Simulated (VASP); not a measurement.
The system is ZrIr3.

```xyz
4
Lattice="3.9597 0.0000 0.0000 0.0000 3.9597 0.0000 0.0000 0.0000 3.9597" Properties=species:S:1:pos:R:3 pbc="T T T"
Zr    0.0000    0.0000    0.0000
Ir    1.9798    1.9798    0.0000
Ir    1.9798    0.0000    1.9798
Ir    0.0000    1.9798    1.9798
```

The cell comes from a database or a generator and needn't be the stable form of this composition.

```yaml
Program: VASP 6.6.1
Task: relaxation of cell and atoms
Functional: PBE
Potentials_or_basis: VASP PAW PBE potentials, release 64 (Zr_sv, Ir)
Cutoff: 600 eV
k_mesh: 4 × 4 × 4
Occupations: gaussian, width 0.1 eV
Spin: no spin polarisation
```

At the start: pressure 3.7 GPa; volume 15.52 Å³/atom.

Q: Where does the relaxation end?

A: Over 3 steps the energy falls by 2.3 meV/atom and the volume is 15.73 Å³/atom (+1.3 %); space group Pm-3m (No. 221, to 0.05 Å).

The path:
```csv
step,energy change (eV),largest force (eV/Å),pressure (GPa),volume (Å³)
1,0.0000,0.0000,3.71,62.08
2,0.0665,0.0000,-9.50,65.37
3,-0.0094,0.0000,-0.04,62.92
```

Final structure:
```xyz
4
Lattice="3.9774 0.0000 0.0000 0.0000 3.9774 0.0000 0.0000 0.0000 3.9774" Properties=species:S:1:pos:R:3 pbc="T T T"
Zr    0.0000    0.0000    0.0000
Ir    1.9887    1.9887    0.0000
Ir    1.9887    0.0000    1.9887
Ir    0.0000    1.9887    1.9887
```

Caveat: the k mesh is coarse (spacing up to 0.40 Å⁻¹), so the values aren't converged.

Time and hardware: the PBE cell relaxation behind this (4 atoms in its input) took 25 s on one MPI rank of Intel Xeon 6975P-C (Granite Rapids). Command: `mpirun -np 1 vasp_std > vasp.out`. The host was shared with other jobs.
